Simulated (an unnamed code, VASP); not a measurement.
This is a calculation of PtS2 for VASP 6.6.1.

INCAR

```
  PREC = Accurate
  ENCUT = 520
  EDIFF = 1E-7
  ISMEAR = 0
  SIGMA = 0.028999999999999998
  LREAL = F
  LASPH = T
  NELM = 80
  ALGO = Normal
  ISIF = 2
  LWAVE = F
  LCHARG = F
  GGA = PE
```

File KPOINTS:

```
regular mesh
0
Gamma
  9 9 5
```

Contents of POSCAR:

```
PtS2
1.0
    3.5432000000      0.0000000000      0.0000000000
   -1.7716000000      3.0685012107      0.0000000000
    0.0000000000      0.0000000000      5.0388000000
Pt S
1 2
Direct
    0.0000000000      0.0000000000      0.0000000000
    0.6666666667      0.3333333333      0.7730000000
    0.3333333333      0.6666666667      0.2270000000
```

Potentials or basis: VASP PAW PBE potentials, release 64 (Pt, S).

Command:

```bash
$ cat potpaw_PBE.64/Pt/POTCAR potpaw_PBE.64/S/POTCAR > POTCAR
$ mpirun -np 1 vasp_std > vasp.out
```

Task: Translate it to the unnamed code. Potentials there: unnamed-code PAW.

Result: As run (the cutoff follows the program's own potentials):

input.yaml

```yaml
crystal:
  lattice:
    - [3.5432, 0.0, 0.0]
    - [-1.7716, 3.0685012107, 0.0]
    - [0.0, 0.0, 5.0388]
  atoms:
    - { symbol: Pt, position: [0.0, 0.0, 0.0] }
    - { symbol: S, position: [0.6666666667, 0.3333333333, 0.773] }
    - { symbol: S, position: [0.3333333333, 0.6666666667, 0.227] }
hamiltonian:
  xc: pbe
  pseudopotentials: { kind: paw }
kpoints:
  mp_grid: { grid: [9, 9, 5] }
scf:
  occupations: { method: gaussian, width: 0.029 }
output:
  forces: true
  stress: true
  eigenvalues: true
```

Potentials or basis: unnamed-code PAW.

Command:

```bash
$ dft run input.yaml --threads 2 --pin off --max-ram 5632MiB --backend cpu --events-out ev --progress --plain --runs-dir out
```

Both were run:

|  | VASP | unnamed code | unnamed code less VASP |
| --- | --- | --- | --- |
| gap on the k mesh at the Fermi level (eV) | 1.03 | 1.02 | -0.015 |
| least direct gap on the mesh (eV) | 1.08 | 1.07 | -0.009 |
| pressure (GPa) | 11.1 | 11.6 | +0.52 |
| largest component of the traceless stress (GPa) | 0.99 | 1.17 | +0.184 |
| rms of the force components (eV/Å) | 0.572 | 0.592 | +0.0206 |

Atom by atom the forces differ by 0.021 eV/Å (rms over components). The two sets of potentials don't hold the same shells in valence.

Caveats: spin-orbit coupling is left out, which moves the levels of the heavy elements; forces of over 1 eV/Å show positions far from the minimum, so gaps and moduli don't describe the material at rest; an odd mesh through Γ misses points on the zone boundary, where band edges often lie (VASP); odd divisions of the mesh miss points on the zone boundary, where band edges often lie, so the gap on the mesh can be too wide (unnamed code). A hybrid or GW would open this gap; PBE tends to underestimate it.

Run times:

|  | VASP | unnamed code |
| --- | --- | --- |
| wall time | not given | 1 s |
| run on | 1 core | 2 threads |
| processor | AMD EPYC 9R45 (Zen 5) | Intel Xeon Platinum 8488C (Sapphire Rapids) |
| launch command | `mpirun -np 1 vasp_std > vasp.out` | `dft run input.yaml --threads 2 --pin off --max-ram 5632MiB --backend cpu --events-out ev --progress --plain --runs-dir out` |

Each run was timed once on a host shared with other jobs, which can slow it. A time includes anything else that the run computed. The unnamed code was a development build.
